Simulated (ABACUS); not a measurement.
# Ac (Fm-3m) in ABACUS: equation of state

How stiff is Ac in PBE, and what volume does it want? The cell is scaled to several volumes.

Everything below comes from runs of ABACUS 3.10.1. Logs are shortened: lines on timing, memory, paths and dates and some standing lists are left out, and cuts for length are marked.

### 1 The structure

It takes space group Fm-3m (No. 225, cubic). The conventional cell has a = 5.311 Å, b = 5.311 Å, c = 5.311 Å, α = 90.00°, β = 90.00°, γ = 90.00°. Ac (site symmetry m-3m) is surrounded by 12 Ac at 3.76 Å.

### 2 Equation of state, PBE, 35.95 Å³/atom (volume scaled by 0.96)

Input file INPUT:

```
INPUT_PARAMETERS
suffix              Ac
calculation         scf
basis_type          pw
pseudo_dir          ./
symmetry            1
dft_functional      pbe
ecutwfc             63
pseudo_rcut         10
nspin               1
nbands              15
ks_solver           dav
smearing_method     fd
smearing_sigma      0.00367493
scf_thr             1e-08
scf_nmax            100
mixing_type         broyden
mixing_beta         0.7
cal_force           1
cal_stress          1
kpar                4
```

Input file STRU:

```
ATOMIC_SPECIES
Ac 227.0277 Ac.upf

LATTICE_CONSTANT
1.8897261246

LATTICE_VECTORS
0.0000000000 2.6196104654 2.6196104654
2.6196104654 0.0000000000 2.6196104654
2.6196104654 2.6196104654 0.0000000000

ATOMIC_POSITIONS
Direct

Ac
0.0
1
0.0000000000 0.0000000000 0.0000000000 1 1 1
```

Input file KPT:

```
K_POINTS
0
Gamma
9 9 9 0 0 0
```

Potentials or basis: PseudoDojo NC SR 0.4.1 PBE standard, unnamed-code NC actinides, plane waves.

Started as:

```bash
$ OMP_NUM_THREADS=1 mpirun -np 4 abacus > log
```

running log:

```text
[... set-up lines left out ...]
 PW ALGORITHM --------------- ION=   1  ELEC=   1--------------------------------
 Notice: Threshold on eigenvalues was too large.
 hsover_error=0.21 > DRHO=0.00700131
 Origin diag ethr = 0.01
 New diag ethr = 3.33396e-05

 Density error is 0.00631888071325
                          Error Threshold = 3.33395728932e-05
----------------------------------------------------------
     Energy           Rydberg                 eV
----------------------------------------------------------
 E_KohnSham     -310.6574605411      -4226.7115895688
 E_Harris       -311.7308643006      -4241.3159969524
 E_Fermi        1.2412185135         16.8876442469
----------------------------------------------------------

 PW ALGORITHM --------------- ION=   1  ELEC=   2--------------------------------

 Density error is 0.000100943876055
                          Error Threshold = 3.00899081583e-05
----------------------------------------------------------
     Energy           Rydberg                 eV
----------------------------------------------------------
 E_KohnSham     -310.6584821599      -4226.7254894066
 E_Harris       -310.7232607196      -4227.6068469256
 E_Fermi        1.2370197493         16.8305171287
----------------------------------------------------------

 PW ALGORITHM --------------- ION=   1  ELEC=   3--------------------------------

 Density error is 9.12756978654e-06
                          Error Threshold = 4.80685124071e-07
----------------------------------------------------------
     Energy           Rydberg                 eV
----------------------------------------------------------
 E_KohnSham     -310.6585133821      -4226.7259142052
 E_Harris       -310.6520966013      -4226.6386094241
 E_Fermi        1.2365988345         16.8247902890
----------------------------------------------------------

 PW ALGORITHM --------------- ION=   1  ELEC=   4--------------------------------

 Density error is 3.8676058877e-07
                          Error Threshold = 4.34646180312e-08
----------------------------------------------------------
     Energy           Rydberg                 eV
----------------------------------------------------------
 E_KohnSham     -310.6585145055      -4226.7259294906
 E_Harris       -310.6647318590      -4226.8105209248
 E_Fermi        1.2365602071         16.8242647362
----------------------------------------------------------

 PW ALGORITHM --------------- ION=   1  ELEC=   5--------------------------------

 Density error is 3.02512713451e-08
                          Error Threshold = 1.84171708938e-09
----------------------------------------------------------
     Energy           Rydberg                 eV
----------------------------------------------------------
 E_KohnSham     -310.6585145818      -4226.7259305288
 E_Harris       -310.6595109981      -4226.7394874679
 E_Fermi        1.2365515658         16.8241471657
----------------------------------------------------------

 PW ALGORITHM --------------- ION=   1  ELEC=   6--------------------------------

 Density error is 2.21384340493e-09
                          Error Threshold = 1.44053673072e-10
----------------------------------------------------------
     Energy           Rydberg                 eV
----------------------------------------------------------
 E_KohnSham     -310.6585145881      -4226.7259306137
 E_KS(sigma->0) -310.6580490747      -4226.7195969793
 E_Harris       -310.6581616610      -4226.7211287953
 E_band         -40.7005879361       -553.7599078805
 E_one_elec     -139.8621665389      -1902.9223995538
 E_Hartree      67.0530138124        912.3030559209
 E_xc           -33.6279542315       -457.5317896320
 E_Ewald        -204.2204766033      -2778.5621300801
 E_entropy(-TS) -0.0009310267        -0.0126672687
 E_descf        0.0000000000         0.0000000000
 E_exx          0.0000000000         0.0000000000
 E_Fermi        1.2365517375         16.8241495024
----------------------------------------------------------

 charge density convergence is achieved
 final etot is -4226.7259306 eV
 EFERMI = 16.824149502 eV

 STATE ENERGY(eV) AND OCCUPATIONS    NSPIN == 1
 1/9 kpoint (Cartesian) = 0.0000 0.0000 0.0000 (2085 pws)
       1       -57.4672     0.00274348
       2       -57.4672     0.00274348
       3       -57.4623     0.00274348
       4       -57.4623     0.00274348
       5       -57.4623     0.00274348
       6       -18.4903     0.00274348
       7        2.86075     0.00274348
       8        2.86075     0.00274348
       9        2.86075     0.00274348
      10        12.5281     0.00274348
      11        18.5214    4.96815e-18
      12        18.5214    4.96815e-18
      13        18.5214    4.96815e-18
      14        21.8294    9.18845e-47
      15        21.8294    9.18845e-47

 2/9 kpoint (Cartesian) = 0.021208 0.021208 0.021208 (2043 pws)
       1       -57.4671      0.0219479
       2       -57.4671      0.0219479
       3       -57.4623      0.0219479
       4       -57.4622      0.0219479
       5       -57.4622      0.0219479
       6       -18.4637      0.0219479
       7        2.50176      0.0219479
       8        2.82248      0.0219479
       9        2.82248      0.0219479
      10        13.0534      0.0219479
      11        17.7009    5.31899e-10
      12        18.6542    2.79105e-18
      13        18.6542    2.79105e-18
      14        20.0869    1.00286e-30
      15        20.4798    3.88209e-34

 3/9 kpoint (Cartesian) = 0.042415 0.042415 0.042415 (2042 pws)
       1       -57.4671      0.0219479
       2       -57.4671      0.0219479
       3       -57.4621      0.0219479
       4       -57.4620      0.0219479
       5       -57.4620      0.0219479
       6       -18.3955      0.0219479
       7        1.71140      0.0219479
       8        2.72758      0.0219479
       9        2.72758      0.0219479
      10        14.0599      0.0219479
      11        17.4156    1.60136e-07
      12        18.7505    4.06436e-19
      13        18.7505    4.06436e-19
      14        20.2422    4.49107e-32
      15        20.2422    4.49107e-32

 4/9 kpoint (Cartesian) = 0.063623 0.063623 0.063623 (2030 pws)
       1       -57.4671      0.0219479
       2       -57.4671      0.0219479
       3       -57.4620      0.0219479
       4       -57.4617      0.0219479
       5       -57.4617      0.0219479
       6       -18.3163      0.0219479
       7       0.949248      0.0219479
       8        2.62292      0.0219479
       9        2.62292      0.0219479
      10        14.4361      0.0219479
      11        18.4749    1.00682e-16
      12        18.4749    1.00682e-16
      13        18.4863    8.01296e-17
      14        19.5234    7.86486e-26
      15        20.6906    5.72574e-36

 5/9 kpoint (Cartesian) = 0.084830 0.084830 0.084830 (2042 pws)
       1       -57.4671      0.0219479
       2       -57.4671      0.0219479
       3       -57.4619      0.0219479
       4       -57.4615      0.0219479
       5       -57.4615      0.0219479
       6       -18.2635      0.0219479
       7       0.504768      0.0219479
       8        2.55636      0.0219479
       9        2.55636      0.0219479
      10        14.3854      0.0219479
      11        18.2380    1.15140e-14
      12        18.2380    1.15140e-14
      13        19.0355    1.36170e-21
      14        20.2332    5.37835e-32
      15        21.1414    6.95223e-40

 6/9 kpoint (Cartesian) = 0.0000 0.0000 0.042415 (2037 pws)
       1       -57.4672      0.0164609
       2       -57.4671      0.0164609
       3       -57.4623      0.0164609
       4       -57.4621      0.0164609
       5       -57.4621      0.0164609
       6       -18.4549      0.0164609
       7        2.50714      0.0164609
       8        2.74782      0.0164609
       9        2.74782      0.0164609
      10        13.2406      0.0164609
      11        17.3715    2.90111e-07
      12        18.8303    6.18581e-20
      13        18.8303    6.18581e-20
      14        19.5871    1.65127e-26
      15        20.3430    4.48629e-33

[... levels at 3 further k points ...]

------------------------------------------------------------------------------------------
 TOTAL-FORCE (eV/Angstrom)
------------------------------------------------------------------------------------------
                       Ac1         0.0000000000         0.0000000000         0.0000000000
------------------------------------------------------------------------------------------

----------------------------------------------------------------
 TOTAL-STRESS (KBAR)
----------------------------------------------------------------
        80.4331940925        -0.0000000000        -0.0000000000
         0.0000000000        80.4331940925        -0.0000000000
         0.0000000000        -0.0000000000        80.4331940925
----------------------------------------------------------------
 TOTAL-PRESSURE: 80.433194 KBAR

 --------------------------------------------
 !FINAL_ETOT_IS -4226.7259306136693340 eV
 --------------------------------------------
```

Run time: 9.2 s. Hardware: 4 MPI ranks of Intel Xeon Platinum 8488C (Sapphire Rapids), shared host; peak memory 0.28 GiB.

What came out:

- Free energy: -4226.7259 eV
- Pressure: 8.0 GPa
- Band gap on the k mesh: none (metal or under the smearing width)

Caveat: spin-orbit coupling is left out, which moves the levels of the heavy elements.

### 3 Equation of state, PBE, 36.70 Å³/atom (volume scaled by 0.98)

INPUT is that of step 2.

Input file STRU:

```
ATOMIC_SPECIES
Ac 227.0277 Ac.upf

LATTICE_CONSTANT
1.8897261246

LATTICE_VECTORS
0.0000000000 2.6376773153 2.6376773153
2.6376773153 0.0000000000 2.6376773153
2.6376773153 2.6376773153 0.0000000000

ATOMIC_POSITIONS
Direct

Ac
0.0
1
0.0000000000 0.0000000000 0.0000000000 1 1 1
```

KPT is that of step 2.

Potentials or basis: PseudoDojo NC SR 0.4.1 PBE standard, unnamed-code NC actinides, plane waves.

Started as:

```bash
$ OMP_NUM_THREADS=1 mpirun -np 4 abacus > log
```

Run time: 9.5 s. Hardware: 4 MPI ranks of Intel Xeon Platinum 8488C (Sapphire Rapids), shared host; peak memory 0.28 GiB.

Results (log left out):

```yaml
Free_energy: -4226.7613 eV
Pressure: 7.1 GPa
Band_gap_on_the_k_mesh: none (metal or under the smearing width)
```

Caveat: spin-orbit coupling is left out, which moves the levels of the heavy elements.

[end of part 1 of 2]
